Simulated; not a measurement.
Gd₂CuO₄

**What was measured.** A cell as deposited of tetragonal Gd2CuO4 (space group I4/mmm), temperature not stated, from the Crystallography Open Database (1988), has a, c = 3.892, 11.878 Å and 12.85 Å³/atom.

Method: PBE, scalar-relativistic; collinear spin; PAW, 420 eV, Γ-centred 10×10×10 mesh, 0.05 eV Gaussian smearing; PAW files: the program's generated set soft_2.

```yaml
crystal:
  lattice:
    - [-1.95398, 1.95398, 5.98681]
    - [1.95398, -1.95398, 5.98681]
    - [1.95398, 1.95398, -5.98681]
  atoms:
    - { symbol: Gd, position: [0.34898, 0.34898, 0.00000] }
    - { symbol: Gd, position: [0.65102, 0.65102, 0.00000] }
    - { symbol: Cu, position: [0.00000, 0.00000, 0.00000] }
    - { symbol: O, position: [0.75000, 0.25000, 0.50000] }
    - { symbol: O, position: [0.25000, 0.75000, 0.50000] }
    - { symbol: O, position: [0.50000, 0.00000, 0.50000] }
    - { symbol: O, position: [0.00000, 0.50000, 0.50000] }
```

The chain of runs began from a cell as deposited in COD, expanded in volume.

Magnetic state: antiferromagnetic, site spin moments Gd 6.78, -6.78 μB.

The geometry was relaxed with PBE and stays fixed; the gap of the first row includes a band path, the others are on their meshes. A negative pressure means that the level wants a smaller cell.

```json
{"level": "PBE", "k-mesh": "10×10×10", "gap (eV)": "metal", "P (GPa)": "0.0", "largest spin moment (μB)": "6.78", "f electrons (Löwdin)": "7.13"}
{"level": "PBEsol", "k-mesh": "10×10×10", "gap (eV)": "metal", "P (GPa)": "-6.5", "largest spin moment (μB)": "6.78", "f electrons (Löwdin)": "7.14"}
```

Q: Give the gap, the largest spin moment and the pressure for LDA (10×10×10).

A: Gap zero (metallic), pressure -11.6 GPa, largest spin moment 6.77 μB.

**Why the levels differ.**

To first order a pressure P at this geometry moves the equilibrium volume by ΔV/V ≈ P/B0, with B0 = 136 GPa from PBE's equation of state: PBEsol −6.53/135.9 = −4.8 %, about 12.4 Å³/atom; LDA −11.61/135.9 = −8.5 %, about 11.9 Å³/atom (from 13.06). These are estimates, not relaxations, and those over 6 % overshoot where the cell shrinks, since it stiffens.

The database's cell has 12.85 Å³/atom; among these estimates PBE comes closest.

The pressures rise from LDA over PBEsol to PBE. The gradient terms favour an uneven density and so weaken the binding; PBEsol's are smaller than PBE's, and LDA has none.

**Comparison.** The computed cell (3.908, 11.974 Å, 13.06 Å³/atom) differs from the database's by +1.6 % in volume, about +0.5 % in length. PBE usually overestimates volumes by a few per cent.

No row holds spin–orbit coupling, which matters for elements this heavy.

Without a U the 4f levels of Gd lie too near the Fermi level, so their share of the states there, and what hangs on it, is overstated. The run wasn't fully tested for a lower electronic state.

Pressures are a third of the stress tensor's trace.

Timing: 9 of the runs behind this (inputs of 7 atoms) took 41 s to 4.5 min of wall time each (median 3.4 min), on 4 threads of Arm Neoverse V1. Of these: PBEsol single point, 41 s; LDA single point, 43 s; PBE fixed-volume relaxation (6 runs), 3.3 to 4.5 min each. Launch command: `dft run input.yaml --threads 4 --pin off --max-ram 8192MiB --backend cpu --events-out ev --progress --plain --runs-dir out`. The times give a sense of scale, and aren't a controlled comparison. The hosts were shared, and the program was a development build.
